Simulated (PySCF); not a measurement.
# benzaldehyde (C₇H₆O): geometry, electronic excitations

Aim: predict the electronic excitations of benzaldehyde (C₇H₆O) (`O=Cc1ccccc1`).

Programs: PySCF 2.14.0, with density-fitted response routines of our own. Each step states its level of theory. These are calculated values for one molecule in the gas phase, unless marked as measured. Atoms are numbered from 0 throughout.

### 1 The molecule as given

14 atoms, charge 0, multiplicity 1; geometry from: GFN2-xTB.

Bonds of the start (Å): O0–C1 1.20, C1–C2 1.47, C2–C3 1.39, C3–C4 1.38, C4–C5 1.39, C5–C6 1.39, C6–C7 1.38, C7–C2 1.40, C1–H8 1.11, C3–H9 1.08, C4–H10 1.08, C5–H11 1.08, C6–H12 1.08, C7–H13 1.08.

### 2 Optimising the geometry at PBE0-D3(BJ)/def2-SVP

What the job is given:

```
{"job": {"xc": "PBE0", "basis": "def2-SVP", "d3": "d3bj", "grid": 1, "kind": "geom"}, "charge": 0, "multiplicity": 1}
O      2.838620    -1.448446    -0.145175
C      2.293660    -0.380016    -0.257284
C      0.855158    -0.138452    -0.097090
C      0.330471     1.144108    -0.252183
C     -1.025827     1.359447    -0.099802
C     -1.866354     0.300271     0.208184
C     -1.352100    -0.978215     0.364015
C      0.002343    -1.199156     0.212716
H      2.874025     0.533564    -0.501912
H      0.991577     1.964931    -0.492185
H     -1.432734     2.352358    -0.220118
H     -2.925918     0.472645     0.326537
H     -2.011668    -1.798729     0.603365
H      0.428069    -2.184785     0.328765
```

**Question.** This job is followed by: TDDFT PBE0/6-31+G*, vertical, gas phase, core orbitals frozen in the response. What will the session give for the following? point group; rotational constants (main isotopes); lowest singlet (PBE0/6-31+G*); brightest single state of those computed; lowest triplet.

The runs gave:

| quantity | value |
| --- | --- |
| point group | Cs |
| rotational constants (main isotopes) | 5.24, 1.57, 1.21 GHz |
| lowest singlet (PBE0/6-31+G*) | 3.78 eV (328 nm), f = 0.000 |
| brightest single state of those computed | state 6, 6.69 eV, f = 0.387 |
| lowest triplet | 3.26 eV |

The optimisation took 3 steps and gained 0.032 eV; among the close pairs (by a distance rule), C3–H9 changed most, from 1.081 to 1.094 Å. No frequency check was run at this level, so the end point may be a saddle. The first singlet state (HOMO→LUMO 0.95) lies at 3.78 eV and is dark; of the 10 states computed, the strongest absorption comes from state 6 at 6.69 eV. The lowest triplet lies 0.52 eV below the lowest singlet (triplets in Tamm-Dancoff, singlets in full TDDFT). The dipole moment, 3.48 D, compares with 3.14 D measured (one conformer here). The polarisability is 5 % below the measured 12.80 Å³.

**Sources of the measured values.**

From NIST CCCBDB Release 22 (SRD 101), experimental dipoles, for the gas: dipole moment 3.14 D.

NIST CCCBDB Release 22 (SRD 101), experimental polarizabilities reports, for the gas: polarisability 12.8 Å³.

Wall-clock times with 14 atoms in the input: TDDFT PBE0/6-31+G*, 22 s; PBE0-D3(BJ)/def2-SVP geometry optimisation, 31 s. They ran on one thread (processor not recorded). The times give a sense of scale, and aren't a controlled comparison.
